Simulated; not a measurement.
# Gradients around a point defect in TlCl with sulfur replacing Cl

Defect: sulfur replacing Cl, cell charge -1, 24 atoms; a supercell of TlCl (space group Cmcm) built from a computed structure from the Materials Project (it need not be an observed phase), with all atoms left at the host's positions.

Space group Amm2 (No. 38); a = 9.4341, b = 12.8141, c = 12.2220 Å.

| site | Wyckoff | site symmetry | x | y | z |
| --- | --- | --- | --- | --- | --- |
| Tl1 | 4c | .m. | 0.2500 | 0.5000 | 0.2202 |
| Tl3 | 8f | 1 | 0.2500 | 0.6667 | 0.7202 |
| Tl7 | 2b | mm2 | 0.5000 | 0.5000 | 0.4465 |
| Tl8 | 2a | mm2 | 0.0000 | 0.5000 | 0.4465 |
| Tl9 | 4e | m.. | 0.5000 | 0.6667 | 0.9465 |
| Tl10 | 4d | m.. | 0.0000 | 0.6667 | 0.9465 |
| S | 2b | mm2 | 0.5000 | 0.5000 | 0.6898 |
| Cl14 | 2a | mm2 | 0.0000 | 0.5000 | 0.6898 |
| Cl15 | 4e | m.. | 0.5000 | 0.6667 | 0.1898 |
| Cl16 | 4d | m.. | 0.0000 | 0.6667 | 0.1898 |
| Cl19 | 4c | .m. | 0.2500 | 0.5000 | 0.9768 |
| Cl21 | 8f | 1 | 0.2500 | 0.6667 | 0.4768 |

One atom of each set is listed; the run and its k-mesh use a cell of 24 atoms with edges of 8.85, 12.22, 9.43 Å.

Level of theory: DFT, PBE, plane waves and PAW, scalar-relativistic, 420 eV cutoff, Γ-centred 3×3×2 k-points, Fermi–Dirac smearing 0.01 eV, cell charge -1.

Conventions: |V_zz| ≥ |V_yy| ≥ |V_xx|, η = (V_xx − V_yy)/V_zz, C_Q = eQV_zz/h.

Moments used: Q(33S) = -69.40 mb; Q(35Cl) = -81.12 mb. A dash for C_Q marks nuclei without such a moment.

Problem. What gradients do the nuclei at and around the defect feel?

Solution. The run is not spin-polarised.

```csv
site,atoms alike,distance (Å),to the next image (Å),V_zz (10²¹ V/m²),η,C_Q (MHz)
S,1,0.00,8.85,-0.69,0.92,1.15
Tl7,1,2.97,7.13,-29.7,0.13,–
Tl3,4,3.20,7.40,-13.55,0.43,–
Tl9,2,3.79,5.20,-6.33,0.49,–
Cl21,4,4.11,6.01,-0.78,0.84,1.53
Cl19,2,4.23,7.31,0.65,0.48,-1.27
Cl15,2,4.27,6.47,-1.02,0.78,2.00
Cl14,1,4.72,4.72,-0.98,1.00,1.92
Tl8,1,5.58,5.58,4.14,0.83,–
Tl1,2,6.21,6.84,4.79,0.79,–
Cl16,2,6.36,6.36,0.88,0.94,-1.73
```

The nearest sites are listed, then the nearest (where missing) and the farthest of each element: 11 of 12 sites, with |V_zz| up to 5.02 on the others.

In the pure host the sites of Cl and Tl aren't cubic and carry a gradient already, which isn't given here, so their values aren't the defect's effect alone.

The impurity has 5 Tl at 2.97–3.20 Å.

The defect repeats with the cell of 24 atoms, so it feels its images. Cl14, Tl8, Tl1 and Cl16 lie about as near to a second image as to the first, so V_zz and η there (zeros too) aren't those beside a lone defect. A uniform background compensates the cell's charge. Spin–orbit coupling is left out, which by the program's warning shifts gradients at and beside Tl by some per cent, and by up to a factor of two. The neighbours have not yet relaxed around the defect (largest force 0.68 eV/Å), and relaxing can change the values around it severalfold. Where η is near 1 the sign of V_zz means little.

The run behind this (24 atoms in its input) needed 57 s on one thread of Intel Xeon 6975P-C (Granite Rapids). Launch command: `dft run input.yaml --threads 1 --pin off --max-ram 3072MiB --backend cpu --events-out ev --progress --plain --runs-dir out`. The machine was shared, and the program was a development build.
